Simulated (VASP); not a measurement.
# k-point spacing (1/Å) for one kind of calculation, how far the need varies

VASP 6.6.1, exchange constants from collinear orders. Wanted: order energies within 2 meV per magnetic atom.

How a row was found: one setting at a time is tightened, the rest of the input stays as it is, and the loosest value from which all tighter runs agree with the tightest within half of the tolerance is taken.

| Material | Functional | k-point spacing (1/Å) |
|---|---|---|
| Ni (Fm-3m) | PBE | 0.19 |
| Fe (Fmmm) | PBE | 0.19 |
| Fe (Im-3m) | PBE | 0.19 |
| MnS (Fm-3m) | PBE+U | 0.3 |
| EuS (Fm-3m) | PBE+U | 0.4 |
| MnO (Fm-3m) | PBE+U | 0.5 |
| NiO (Fm-3m) | PBE+U | 0.5 |
| MnO₂ (P-3m1) | PBE+U | 0.5 |

Timing: 8 timed runs behind this (inputs of 8 to 24 atoms) needed 24 min to 4.8 h of wall time each (median 98 min), on 4 to 8 MPI ranks of various Intel Xeon processors. The hosts were shared with other jobs, which can slow a run.
